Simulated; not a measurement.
What DFT gives for LuBRh₃

```
CELL_PARAMETERS angstrom
4.15340 0.00000 0.00000
0.00000 4.15340 0.00000
0.00000 0.00000 4.15340
ATOMIC_POSITIONS crystal
Rh 0.00000 0.50000 0.50000
Rh 0.50000 0.00000 0.50000
Rh 0.50000 0.50000 0.00000
B 0.50000 0.50000 0.50000
Lu 0.00000 0.00000 0.00000
```

Method: PBE, no spin polarisation; PAW, plane waves to 420 eV, 8×8×8 Γ-centred mesh, fermi-dirac occupations (width 0.1 eV), atoms fixed.

Q: Give the Bader charges.

A: Bader charges in e: Lu +1.63, B -0.05, Rh -0.53. In the mean Lu gives up most and Rh takes most.

Q: Is it stable against the elements?

A: -0.79 eV an atom against the elements' usual phases (free molecules for gases, crystals otherwise, with no correction for O₂ or N₂), so it is bound against them; other compounds may still compete. Relaxing would lower it.

Q: Is there a gap?

A: It is a metal, with about 3.4 states/eV a cell as the mean within 0.25 eV of the Fermi level, mostly Rh d (95 %).

Q: What does the stress say?

A: The pressure is 2.8 GPa (compression positive), so with the atoms held at these fractions the cell would first expand.

Origin: a database entry at a rescaled volume. Caveats: many states at the Fermi level without spin polarisation, so a magnetic state may lie lower.

The run behind this (5 atoms in its input) needed 49 s on one thread (processor not recorded). The command was `dft run input.yaml --threads 1 --pin off --max-ram 2560MiB --backend cpu --events-out ev --progress --plain --runs-dir out`. The program was a development build.
